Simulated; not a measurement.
## Stress against strain in AlAs

```yaml
crystal:
  lattice:
    - [0.00000, 2.83040, 2.83040]
    - [2.83040, 0.00000, 2.83040]
    - [2.83040, 2.83040, 0.00000]
  atoms:
    - { symbol: Al, position: [0.00000, 0.00000, 0.00000] }
    - { symbol: As, position: [0.75000, 0.75000, 0.75000] }
```

Atoms are numbered in the order listed.

The cell is COD entry 1540257, as deposited and not checked against the literature; nothing was relaxed.

These are results of an electronic-structure code, DFT, PBE, all-electron LAPW, scalar-relativistic, not measurements.

Sampling and basis: a Γ-centred 10×10×10 k mesh, Fermi–Dirac smearing of 0.05 eV, basis error target 0.5 meV/atom, no spin polarisation.

The strain is applied along the Cartesian axes of the cell as listed (the other components stay zero). Fractional coordinates are held (clamped ions).

σ is the change of stress from the unstrained cell, whose pressure is 2.57 GPa (positive in compression); in σ tension is positive, so slopes are stress–strain coefficients at that pressure.

Only quantities that a quadratic follows smoothly over the whole series are listed; rougher ones are left out.

| εxx = εyy | σzz (GPa) | σxx (GPa) |
| --- | --- | --- |
| -0.0300 | -4.21 | -5.90 |
| -0.0200 | -2.66 | -3.77 |
| -0.0100 | -1.26 | -1.81 |
| 0.0000 | 0.00 | 0.00 |
| 0.0200 | 2.15 | 3.20 |
| 0.0300 | 3.06 | 4.60 |

Problem. Fit the series and read off the stiffness at zero strain.

Solution. Least-squares fits y = p0 + p1 x + p2 x² to the rows give σzz (GPa): p1 = 121, p2 = -640; σxx (GPa): p1 = 175, p2 = -730. So 2 C12 = 121 GPa and C11 + C12 = 175 GPa.

Problem. One run, at εxx = εyy = 0.0100, is withheld. Predict its row.

Solution. The fits give 1.15, 1.68; the run gave 1.13, 1.67.

Run times: 7 timed runs behind this (inputs of 2 atoms) took 16 to 47 s of wall time each (median 28 s), on one thread of Arm Neoverse V1 or Intel Xeon Platinum 8488C (Sapphire Rapids), where recorded. Launch command of the longest: `dft run input.yaml --threads 1 --pin off --max-ram 3072MiB --backend cpu --events-out ev --progress --plain --runs-dir out`. Some hosts were shared with other jobs. The program was a development build.
